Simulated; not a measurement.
A plane-wave DFT run (scalar-relativistic PAW potentials unless the input names others): input and command.

```yaml
crystal:
  lattice:
    - [0.0, 3.9149321539, 3.9149321539]
    - [3.9149321539, 0.0, 3.9149321539]
    - [3.9149321539, 3.9149321539, 0.0]
  atoms:
    - { symbol: K, position: [0.75, 0.75, 0.75] }
    - { symbol: K, position: [0.25, 0.25, 0.25] }
    - { symbol: Li, position: [0.5, 0.5, 0.5] }
    - { symbol: Al, position: [0.0, 0.0, 0.0] }
    - { symbol: H, position: [0.7714411801, 0.2285588199, 0.2285588199] }
    - { symbol: H, position: [0.7714411801, 0.2285588199, 0.7714411801] }
    - { symbol: H, position: [0.2285588199, 0.7714411801, 0.7714411801] }
    - { symbol: H, position: [0.2285588199, 0.7714411801, 0.2285588199] }
    - { symbol: H, position: [0.2285588199, 0.2285588199, 0.7714411801] }
    - { symbol: H, position: [0.7714411801, 0.7714411801, 0.2285588199] }
basis:
  ecutwfc: 500
kpoints:
  mp_grid: { grid: [6, 6, 6] }
hamiltonian:
  xc: r2scan
scf:
  occupations: { method: gaussian, width: 0.02 }
  max_iter: 50
output:
  forces: true
  eigenvalues: true
  stress: true
total_charge: -6
```

```bash
dft run input.yaml --threads 2 --pin off --max-ram 5120MiB --backend cpu --events-out ev --progress --plain --runs-dir out
```

Abridged log:
```
Pseudopotentials: kind: paw
Pseudopotential: K, paw, valence charge 9, recommended cutoff 500 eV (meta_gga)
Pseudopotential: Li, paw, valence charge 3, recommended cutoff 500 eV (meta_gga)
Pseudopotential: Al, paw, valence charge 3, recommended cutoff 500 eV (meta_gga)
Pseudopotential: H, paw, valence charge 1, recommended cutoff 500 eV (meta_gga)
Functional definition: r2SCAN
Crystal: 10 atoms, lattice volume = 120.006 Å³
Basis set: ecut = 500 eV, 3071 PW (Γ), exchange–correlation on 180×180×180 points (64 copies of the dense FFT grid, shifted against one another)
Bands: 28, of which v1, the nominal top of the filled ones, is band 18 counted from 1 (17 counted from 0)
Symmetry: 48 space group operations
Space group: Fm-3m (ITA 225), of the structure as read, at distance tolerance 4.9e-5 Å
k-points: 16 of 216
Initial density: superposition of atomic densities (neutral atoms scaled as one to the charged cell's electrons: chi_scale 0, normalization atom), corrected by the library's trained network
Initial wavefunctions: pseudopotential atomic-orbital guess
Functional: x = r2scan, c = r2scan; τ floored in thin density (d = 2e-4 eV/Å³)
SCF iter   1: F=—  HF=-3918.325084 eV  |F-HF|=—  |Δ(HF+E_count)|=         —  Δρ=2.12e-1  dr2=7.60e1  dr2_τ=2.15e0  ethr=1.77e-3  ⟨swp⟩=7.7  Hψ=2527  notcnv=0  defer=3
SCF iter   2: F=—  HF=-3887.645333 eV  |F-HF|=—  |Δ(HF+E_count)|=    3.07e1  Δρ=4.81e-2  dr2=3.40e0  dr2_τ=2.20e0  ethr=1.77e-3  ⟨swp⟩=5.8  Hψ=1505  notcnv=0  defer=67
SCF iter   3: F=—  HF=-3887.376370 eV  |F-HF|=—  |Δ(HF+E_count)|=   2.69e-1  Δρ=2.02e-2  dr2=3.83e-1  dr2_τ=1.00e-2  ethr=1.77e-3  ⟨swp⟩=3.8  Hψ=1075  notcnv=0  defer=56
automatic band count: iteration 3 solves 27 bands in place of 28: the levels show a gap, and the empty bands left out lie too high to hold charge; the band table lists the bands solved (type scf.n_extra_bands for more)
SCF iter   4: F=—  HF=-3887.462510 eV  |F-HF|=—  |Δ(HF+E_count)|=   8.61e-2  Δρ=6.70e-3  dr2=6.36e-2  dr2_τ=3.96e-3  ethr=1.06e-3  ⟨swp⟩=2.4  Hψ=799  notcnv=0  defer=42
automatic band count: iteration 4 solves 26 bands in place of 27: the levels show a gap, and the empty bands left out lie too high to hold charge; the band table lists the bands solved (type scf.n_extra_bands for more)
SCF iter   5: F=—  HF=-3887.466633 eV  |F-HF|=—  |Δ(HF+E_count)|=   4.12e-3  Δρ=1.31e-3  dr2=5.07e-3  dr2_τ=9.17e-5  ethr=1.77e-4  ⟨swp⟩=3.1  Hψ=640  notcnv=0  defer=10
automatic band count: iteration 5 solves 24 bands in place of 26: the levels show a gap, and the empty bands left out lie too high to hold charge; the band table lists the bands solved (type scf.n_extra_bands for more)
SCF iter   6: F=—  HF=-3887.465887 eV  |F-HF|=—  |Δ(HF+E_count)|=   7.45e-4  Δρ=5.63e-4  dr2=3.02e-4  dr2_τ=1.14e-5  ethr=1.41e-5  ⟨swp⟩=6.4  Hψ=1626  notcnv=0  defer=54
automatic band count: iteration 6 solves 28 bands in place of 24: the levels no longer show a gap clear of their residuals, so the SCF keeps every band
SCF iter   7: F=—  HF=-3887.466180 eV  |F-HF|=—  |Δ(HF+E_count)|=   2.92e-4  Δρ=9.01e-5  dr2=1.50e-5  dr2_τ=5.45e-7  ethr=8.39e-7  ⟨swp⟩=2.0  Hψ=916  notcnv=0  defer=56
SCF iter   8: F=—  HF=-3887.466235 eV  |F-HF|=—  |Δ(HF+E_count)|=   5.54e-5  Δρ=1.71e-5  dr2=3.69e-7  dr2_τ=5.36e-9  ethr=4.16e-8  ⟨swp⟩=2.0  Hψ=629  notcnv=0  defer=56
SCF iter   9: F=-3887.466235 eV  HF=-3887.466235 eV  |F-HF|=9.86e-10  |Δ(HF+E_count)|=   2.80e-7  Δρ=4.02e-6  dr2=2.00e-8  dr2_τ=2.77e-10  ethr=2.78e-10  ⟨swp⟩=10.1  Hψ=2292  notcnv=0
SCF 1 converged in 9 iterations: F = -3887.466235 eV  dr2 = 2.00e-8
SCF converged after 9 iterations
Free energy (F): -3887.466235 eV
Harris-Foulkes:  -3887.466235 eV  (|F-HF|=9.86e-10)
Internal energy: -3887.463533 eV  (E = F + TS)
E sigma→0 (E₀):  -3887.464884 eV
Entropy (-TS):   -0.002702 eV (-0.270 meV/atom)
Fermi energy:    7.219761 eV
--- Forces (eV/Å), atoms counted from 1 ---
  atom   1  K      0.00000000     0.00000000     0.00000000
  atom   2  K      0.00000000     0.00000000     0.00000000
  atom   3  Li     0.00000000     0.00000000     0.00000000
  atom   4  Al     0.00000000     0.00000000     0.00000000
  atom   5  H      0.27400667     0.00000000     0.00000000
  atom   6  H      0.00000000    -0.27400667     0.00000000
  atom   7  H     -0.27400667     0.00000000     0.00000000
  atom   8  H      0.00000000     0.27400667     0.00000000
  atom   9  H      0.00000000     0.00000000     0.27400667
  atom  10  H      0.00000000     0.00000000    -0.27400667
--- Stress (GPa, compression-positive) ---
      -22.769155       0.000000       0.000000
        0.000000     -22.769155       0.000000
        0.000000       0.000000     -22.769155
  P = ⅓ Tr σ = -22.7692 GPa (-227.692 kbar)
```

What should be changed?

The fault is a net charge on a solid that should be neutral, 6 electrons a cell too many, offset by a uniform background, so that energy and pressure hang on that convention (total_charge: not typed → -6, the first being the value of the sound run). Setting it back cures it. The run converged all the same, with a total energy on another zero, pressure -22.77 GPa (with the neutralising background of the charged cell), largest force 0.274 eV/Å, no gap on the mesh, so convergence alone doesn't show that an input is right. A reference run from the same start on usual settings converged with pressure -0.89 GPa, largest force 0.085 eV/Å, gap on the mesh 3.00 eV.

The run took 5.1 s on 2 threads of Arm Neoverse V2, on a shared host, peak memory 0.79 GiB.